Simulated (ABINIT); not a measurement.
# Sn2Ir (Fm-3m) in ABINIT: further runs

Runs on Sn2Ir. Level: PBEsol. Tasks: single point.

All numbers are computed with ABINIT 10.8.3 (patched build); they aren't measurements. Logs are shortened: lines on timing, memory, paths and dates and some standing lists are left out, and cuts for length are marked. The log counts tension as positive stress, the text compression.

## Step 1: The cell of the first run

The structure is cubic, space group Fm-3m (No. 225). The conventional cell has a = 6.338 Å, b = 6.338 Å, c = 6.338 Å, α = 90.00°, β = 90.00°, γ = 90.00°. Ir (site symmetry m-3m) is surrounded by 8 Sn at 2.74 Å. Around Sn (site symmetry -43m) lie 4 Ir at 2.74 Å.

## Step 2: Single point, PBEsol, 21.22 Å³/atom (biaxial strain of 0 %)

The input, run.abi:

```
# Pseudopotentials
pp_dirpath "./"
pseudos "Ir.GGA_PBE-JTH.xml, Sn.GGA_PBE-JTH.xml"

# Structure
acell 4.4816427792 4.4816427792 4.4816427792 Angstrom
rprim
     0.0000000000     0.7071067812     0.7071067812
     0.7071067812     0.0000000000     0.7071067812
     0.7071067812     0.7071067812     0.0000000000
ntypat 2
znucl 77 50
natom 3
typat 1 2 2
xred
     0.0000000000     0.0000000000     0.0000000000
     0.7500000000     0.7500000000     0.7500000000
     0.2500000000     0.2500000000     0.2500000000

# Plane-wave basis
ecut 22.0
pawecutdg 44.0
pawxcdev 0

# k points
kptopt 1
ngkpt 7 7 7
nshiftk 1
shiftk 0.0 0.0 0.0

# Exchange and correlation
ixc -116133

# Bands and occupations
nband 26
occopt 3
tsmear 0.05 eV

# SCF cycle
nstep 100
tolvrs 1.0e-9

# Output
iomode 3
prtwf 0
prtden 0
prteig 0
prtebands 0
enunit 1
```

Potentials or basis: JTH PAW PBE v2.0.

Launch:

```sh
$ abinit run.abi > log 2>&1
```

run.abo:

```text
.Version 10.8.3 of ABINIT
 Symmetries : space group Fm -3 m (#225); Bravais cF (face-center cubic)
================================================================================
 Values of the parameters that define the memory need of the present run
     intxc =       0    ionmov =       0      iscf =      17    lmnmax =      18
     lnmax =       6     mgfft =      36  mpssoang =       3    mqgrid =    3001
     natom =       3  nloc_mem =       2    nspden =       1   nspinor =       1
    nsppol =       1      nsym =      48    n1xccc =       1    ntypat =       2
    occopt =       3   xclevel =       2
       mpw =        2129          nfft =       46656          nkpt =          20
 PAW method is used; the additional fine FFT grid is defined by:
   mgfftf=        54    nfftf =    157464
================================================================================
================================================================================

--------------------------------------------------------------------------------
------------- Echo of variables that govern the present computation ------------
--------------------------------------------------------------------------------
 -outvars: echo values of preprocessed input variables --------
            acell      8.4690774468E+00  8.4690774468E+00  8.4690774468E+00 Bohr
              amu      1.92220000E+02  1.18710000E+02
             ecut      2.20000000E+01 Hartree
           enunit           1
              ixc     -116133
         kptrlatt        7    0    0      0    7    0      0    0    7
          kptrlen      5.92835421E+01
            natom           3
            nband          26
            ngfft          36      36      36
          ngfftdg          54      54      54
             nkpt          20
            nstep         100
             nsym          48
           ntypat           2
           occopt           3
        pawecutdg      4.40000000E+01 Hartree
         pawxcdev           0
           prtden           0
        prtebands           0
           prteig           0
            prtwf           0
            rprim      0.0000000000E+00  7.0710678120E-01  7.0710678120E-01
                       7.0710678120E-01  0.0000000000E+00  7.0710678120E-01
                       7.0710678120E-01  7.0710678120E-01  0.0000000000E+00
          spgroup         225
           tolvrs      1.00000000E-09
           tsmear      1.83746611E-03 Hartree
            typat      1  2  2
           useylm           1
           xangst      0.0000000000E+00  0.0000000000E+00  0.0000000000E+00
                       4.7535000001E+00  4.7535000001E+00  4.7535000001E+00
                       1.5845000000E+00  1.5845000000E+00  1.5845000000E+00
            xcart      0.0000000000E+00  0.0000000000E+00  0.0000000000E+00
                       8.9828131398E+00  8.9828131398E+00  8.9828131398E+00
                       2.9942710466E+00  2.9942710466E+00  2.9942710466E+00
             xred      0.0000000000E+00  0.0000000000E+00  0.0000000000E+00
                       7.5000000000E-01  7.5000000000E-01  7.5000000000E-01
                       2.5000000000E-01  2.5000000000E-01  2.5000000000E-01
            znucl       77.00000   50.00000

================================================================================

 chkinp: Checking input parameters for consistency.

================================================================================
== DATASET  1 ==================================================================

--- !DatasetInfo
iteration_state: {dtset: 1, }
dimensions: {natom: 3, nkpt: 20, mband: 26, nsppol: 1, nspinor: 1, nspden: 1, mpw: 2129, }
cutoff_energies: {ecut:  22.0, pawecutdg:  44.0, }
electrons: {nelect:   4.30000000E+01, charge:   0.00000000E+00, occopt:   3.00000000E+00, tsmear:   1.83746611E-03, }
meta: {optdriver: 0, ionmov: 0, optcell: 0, iscf: 17, paral_kgb: 0, }
...

 Real(R)+Recip(G) space primitive vectors, cartesian coordinates (Bohr,Bohr^-1):
 R(1)=  0.0000000  5.9885421  5.9885421  G(1)= -0.0834928  0.0834928  0.0834928
 R(2)=  5.9885421  0.0000000  5.9885421  G(2)=  0.0834928 -0.0834928  0.0834928
 R(3)=  5.9885421  5.9885421  0.0000000  G(3)=  0.0834928  0.0834928 -0.0834928
 Unit cell volume ucvol=  4.2952982E+02 bohr^3
 Angles (23,13,12)=  6.00000000E+01  6.00000000E+01  6.00000000E+01 degrees

 Coarse grid specifications (used for wave-functions):

 getcut: wavevector=  0.0000  0.0000  0.0000  ngfft=  36  36  36
         ecut(hartree)=     22.000   => boxcut(ratio)=   2.01321

 Fine grid specifications (used for densities):

 getcut: wavevector=  0.0000  0.0000  0.0000  ngfft=  54  54  54
         ecut(hartree)=     44.000   => boxcut(ratio)=   2.13607

--- Pseudopotential description ------------------------------------------------
- pspini: atom type   1  psp file is ./Ir.GGA_PBE-JTH.xml
 Pseudopotential format is: paw10
 basis_size (lnmax)=  6 (lmn_size= 18), orbitals=   0   0   1   1   2   2
[... 57 lines left out ...]
lattice_volume:   4.2952982E+02
convergence: {deltae: -3.910E-10, res2:  4.976E-11, residm:  3.965E-03, diffor: null, }
etotal    :  -2.16578682E+02
entropy   :   0.00000000E+00
fermie    :   3.15616687E-01
cartesian_stress_tensor: # hartree/bohr^3
- [ -9.34931189E-06,   0.00000000E+00,   0.00000000E+00, ]
- [  0.00000000E+00,  -9.34931189E-06,   0.00000000E+00, ]
- [  0.00000000E+00,   0.00000000E+00,  -9.34931189E-06, ]
pressure_GPa:   2.7507E-01
xred      :
- [  0.0000E+00,   0.0000E+00,   0.0000E+00, Ir]
- [  7.5000E-01,   7.5000E-01,   7.5000E-01, Sn]
- [  2.5000E-01,   2.5000E-01,   2.5000E-01, Sn]
cartesian_forces: # hartree/bohr
- [  9.07462124E-31,  -2.92729717E-32,  -9.66008067E-31, ]
- [ -2.42965665E-30,   1.46364859E-31,   2.01983505E-30, ]
- [  1.52219453E-30,  -1.17091887E-31,  -1.05382698E-30, ]
force_length_stats: {min:   1.32571339E-30, max:   3.16297135E-30, mean:   2.11458970E-30, }
...

 Integrated electronic density in atomic spheres:
 ------------------------------------------------
 Atom  Sphere_radius  Integrated_density
    1        2.51066         13.63170459
    2        2.51086         11.99998778
    3        2.51086         11.99998778

================================================================================

 ----iterations are completed or convergence reached----

 Mean square residual over all n,k,spin=   13.807E-06; max=  39.646E-04
 reduced coordinates (array xred) for    3 atoms
       0.000000000000      0.000000000000      0.000000000000
       0.750000000000      0.750000000000      0.750000000000
       0.250000000000      0.250000000000      0.250000000000
 rms dE/dt=  9.0820E-30; max dE/dt=  1.8933E-29; dE/dt below (all hartree)
    1       0.000000000000      0.000000000000      0.000000000000
    2      -0.000000000000      0.000000000000      0.000000000000
    3       0.000000000000     -0.000000000000     -0.000000000000

 cartesian coordinates (angstrom) at end:
    1      0.00000000000000     0.00000000000000     0.00000000000000
    2      4.75350000013250     4.75350000013250     4.75350000013250
    3      1.58450000004417     1.58450000004417     1.58450000004417

 cartesian forces (hartree/bohr) at end:
    1      0.00000000000000    -0.00000000000000    -0.00000000000000
    2     -0.00000000000000     0.00000000000000     0.00000000000000
    3      0.00000000000000    -0.00000000000000    -0.00000000000000
 frms,max,avg= 1.2997112E-30 2.4296567E-30   0.000E+00  0.000E+00  0.000E+00 h/b

 cartesian forces (eV/Angstrom) at end:
    1      0.00000000000000    -0.00000000000000    -0.00000000000000
    2     -0.00000000000000     0.00000000000000     0.00000000000000
    3      0.00000000000000    -0.00000000000000    -0.00000000000000
 frms,max,avg= 6.6833835E-29 1.2493797E-28   0.000E+00  0.000E+00  0.000E+00 e/A
 length scales=  8.469077446840  8.469077446840  8.469077446840 bohr
              =  4.481642779200  4.481642779200  4.481642779200 angstroms
 Fermi (or HOMO) energy (eV) =   8.58837   Average Vxc (eV)= -11.24613
 Eigenvalues (   eV  ) for nkpt=  20  k points:
 kpt#   1, nband= 26, wtk=  0.00292, kpt=  0.0000  0.0000  0.0000 (reduced coord)
 -39.87394  -39.87394  -39.87394  -12.84174  -12.84174  -12.72132  -12.72132  -12.72132
 -12.56032  -12.56032  -12.56032  -12.42542  -12.42542   -2.98821    4.19457    4.19457
   4.19457    6.37336    6.47272    6.47272   12.20928   12.20928   12.20958   12.54304
  12.54399   12.54823
 prteigrs : prtvol=0 or 1, do not print more k-points.

--- !EnergyTerms
iteration_state     : {dtset: 1, }
comment             : Components of total free energy in Hartree
kinetic             :  3.33078679864499E+01
hartree             :  6.14046332771483E+01
xc                  : -1.72406428450873E+01
Ewald energy        : -1.64049168573710E+02
psp_core            :  8.65946356498015E+00
local_psp           : -1.77200223381218E+02
PAW spherical_terms :  3.85396960659592E+01
internal            : -2.16578373905477E+02
'-kT*entropy'       : -3.07993810662781E-04
total_energy        : -2.16578681899288E+02
total_energy_eV     : -5.89340616580698E+03
...

--- !EnergyTermsDC
iteration_state     : {dtset: 1, }
comment             : '"Double-counting" decomposition of free energy'
band_energy         : -1.51969492968887E+01
Ewald energy        : -1.64049168573710E+02
psp_core            :  8.65946356498015E+00
xc_dc               : -6.50618899671013E+01
PAW spherical_terms :  1.90701706417186E+01
internal            : -2.16578373631001E+02
'-kT*entropy'       : -3.07993810662781E-04
total_energy_dc     : -2.16578681624812E+02
total_energy_dc_eV  : -5.89340615833811E+03
...

--- !EnergyTermsWithPAWCore
iteration_state     : {dtset: 1, }
comment             : 'Components of total free energy, including PAW core contributions'
Total energy        : -3.01721888049580E+04
Total energy DC     : -3.01721888046835E+04
Total energy (eV)   : -8.21027083458375E+05
Total energy DC (eV): -8.21027083450906E+05
...

 Cartesian components of stress tensor (hartree/bohr^3)
  sigma(1 1)= -9.34931189E-06  sigma(3 2)=  0.00000000E+00
  sigma(2 2)= -9.34931189E-06  sigma(3 1)=  0.00000000E+00
  sigma(3 3)= -9.34931189E-06  sigma(2 1)=  0.00000000E+00

-Cartesian components of stress tensor (GPa)         [Pressure=  2.7507E-01 GPa]
- sigma(1 1)= -2.75066252E-01  sigma(3 2)=  0.00000000E+00
- sigma(2 2)= -2.75066252E-01  sigma(3 1)=  0.00000000E+00
- sigma(3 3)= -2.75066252E-01  sigma(2 1)=  0.00000000E+00

== END DATASET(S) ==============================================================
================================================================================

 -outvars: echo values of variables after computation  --------
            acell      8.4690774468E+00  8.4690774468E+00  8.4690774468E+00 Bohr
           etotal     -2.1657868162E+02
            fcart      9.0746212355E-31 -2.9272971728E-32 -9.6600806701E-31
                      -2.4296566534E-30  1.4636485864E-31  2.0198350492E-30
                       1.5221945298E-30 -1.1709188691E-31 -1.0538269822E-30
            rprim      0.0000000000E+00  7.0710678120E-01  7.0710678120E-01
                       7.0710678120E-01  0.0000000000E+00  7.0710678120E-01
                       7.0710678120E-01  7.0710678120E-01  0.0000000000E+00
           strten     -9.3493118905E-06 -9.3493118905E-06 -9.3493118905E-06
                       0.0000000000E+00  0.0000000000E+00  0.0000000000E+00
           xangst      0.0000000000E+00  0.0000000000E+00  0.0000000000E+00
                       4.7535000001E+00  4.7535000001E+00  4.7535000001E+00
                       1.5845000000E+00  1.5845000000E+00  1.5845000000E+00
             xred      0.0000000000E+00  0.0000000000E+00  0.0000000000E+00
                       7.5000000000E-01  7.5000000000E-01  7.5000000000E-01
                       2.5000000000E-01  2.5000000000E-01  2.5000000000E-01
 Calculation completed.
```

It took 95 s on 1 thread of Intel Xeon Platinum 8488C (Sapphire Rapids), shared host; peak memory 0.16 GiB.

What came out:

```
Free energy                                           : -5893.4062 eV
Pressure                                              : 0.3 GPa
Band gap on the k mesh                                : none (metal or under the smearing width)
Valence electrons inside the program's atomic spheres : Ir 13.63; Sn 12.00
```

Caveat: the PAW data sets were made with another functional, which shifts forces and pressure a little.

## Step 3: Single point, PBEsol, 20.38 Å³/atom (biaxial strain of -2 %)

run.abi, as its differences from that of step 2:

```diff
@@ -5,6 +5,6 @@
 # Structure
-acell 4.4816427792 4.4816427792 4.4816427792 Angstrom
+acell 4.4370526912 4.4370526912 4.3920099236 Angstrom
 rprim
-     0.0000000000     0.7071067812     0.7071067812
-     0.7071067812     0.0000000000     0.7071067812
+     0.0000000000     0.6999285824     0.7142128391
+     0.6999285824     0.0000000000     0.7142128391
      0.7071067812     0.7071067812     0.0000000000
@@ -18,2 +18,5 @@
      0.2500000000     0.2500000000     0.2500000000
+chkprim 0
+chksymtnons 0
+tolsym 1.0e-6
```

Potentials or basis: JTH PAW PBE v2.0.

Launch:

```sh
$ abinit run.abi > log 2>&1
```

Run time: 2.5 min. Hardware: 1 thread of Intel Xeon Platinum 8488C (Sapphire Rapids), shared host; peak memory 0.18 GiB.

It converged, with:

```yaml
Free_energy: -5893.3523 eV
Pressure: 6.2 GPa
Band_gap_on_the_k_mesh: none (metal or under the smearing width)
Valence_electrons_inside_the_program's_atomic_spheres: Ir 13.70; Sn 12.07
```

Caveat: the PAW data sets were made with another functional, which shifts forces and pressure a little.
